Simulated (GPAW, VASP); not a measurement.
Given: the input of a run of GPAW 26.7.0 (ASE script) on SnCl. Atoms were shifted at random by some hundredths of an Å from the given cell, which wasn't relaxed again for these runs. The cell comes from a database or a generator and needn't be the stable form of this composition.

File run.py:

```python
from ase import Atoms
from ase.dft.bandgap import bandgap
from ase.io import write
from ase.units import GPa
from gpaw import GPAW, PW

atoms = Atoms(['Sn', 'Sn', 'Cl', 'Cl'],
              cell=[[3.4975457026, 0.0, 0.0],
                    [-1.7487728513, 3.0289634293, 0.0],
                    [0.0, 0.0, 10.062209]],
              scaled_positions=[[0.651395, 0.31952, 0.819223],
                                [0.329737, 0.669912, 0.320697],
                                [0.679367, 0.3589, 0.557909],
                                [0.327949, 0.658864, 0.052398]],
              pbc=True)

calc = GPAW(mode=PW(600),
            xc='PBE',
            kpts={'size': (9, 9, 3), 'gamma': True},
            occupations={'name': 'fermi-dirac', 'width': 0.05},
            nbands=35,
            convergence={'density': 1e-05, 'energy': 1e-05},
            maxiter=150,
            txt='gpaw.txt')
atoms.calc = calc
energy = atoms.get_potential_energy()
forces = atoms.get_forces()
stress = atoms.get_stress()
calc.write('gs.gpw')
write('result.traj', atoms)
print(f'Energy: {energy:.6f} eV')
print('Forces (eV/A):')
print(forces.round(4))
print('Stress (GPa):', (stress / GPa).round(3))
print('Fermi level:', round(calc.get_fermi_level(), 4), 'eV')
print(f'Gap: {bandgap(calc)[0]:.4f} eV, direct: {bandgap(calc, direct=True)[0]:.4f} eV')
```

Potentials or basis: GPAW PAW data sets (gpaw-data 1.2.1), pw.

Run with:

```console
$ OMP_NUM_THREADS=1 python run.py
```

Q: Set up the same calculation for VASP 6.6.1. Potentials or basis there: PBE PAW files Cl, Sn_d, 520 eV.

A: As run (cutoffs and basis follow the program's own potentials, and thresholds, step limits or extra output files can differ):

Contents of INCAR:

```
SYSTEM = SnCl
PREC     = Accurate       ! precision mode
ENCUT    = 520            ! plane-wave cutoff, eV
EDIFF    = 1E-7           ! SCF threshold, eV
ISMEAR   = -1             ! smearing method
SIGMA    = 0.05           ! smearing width, eV
LREAL    = .FALSE.        ! projectors in reciprocal space
LASPH    = .TRUE.         ! aspherical terms in the spheres
NELM     = 80             ! most SCF steps
ALGO     = Normal         ! electronic algorithm
ISIF     = 2              ! what is computed and relaxed
LWAVE    = .FALSE.        ! write WAVECAR
LCHARG   = .TRUE.         ! write CHGCAR
GGA      = PE             ! functional
LELF     = .TRUE.         ! ELF
LVHAR    = .TRUE.       
NBANDS   = 29             ! bands
```

Contents of KPOINTS:

```
Automatic mesh
0
G
  9 9 3
  0 0 0
```

Contents of POSCAR:

```
SnCl
1.0
    3.4975457026      0.0000000000      0.0000000000
   -1.7487728513      3.0289634293      0.0000000000
    0.0000000000      0.0000000000     10.0622090000
Sn Cl
2 2
Direct
    0.6513950000      0.3195200000      0.8192230000
    0.3297370000      0.6699120000      0.3206970000
    0.6793670000      0.3589000000      0.5579090000
    0.3279490000      0.6588640000      0.0523980000
```

Potentials or basis: VASP PAW PBE potentials, release 64 (Sn_d, Cl).

Command:

```bash
$ cat potpaw_PBE.64/Sn_d/POTCAR potpaw_PBE.64/Cl/POTCAR > POTCAR
$ mpirun -np 1 vasp_std > vasp.out
```

Both were run:

|  | GPAW | VASP |
| --- | --- | --- |
| Pressure | -0.3 GPa | -0.2 GPa |
| Largest force | 0.263 eV/Å | 0.256 eV/Å |

Pressure is positive in compression.

Wall times: PBE single point in GPAW, 3.6 min on one thread of Arm Neoverse V2. Each time covers all that its run computed. The hosts were shared with other jobs.
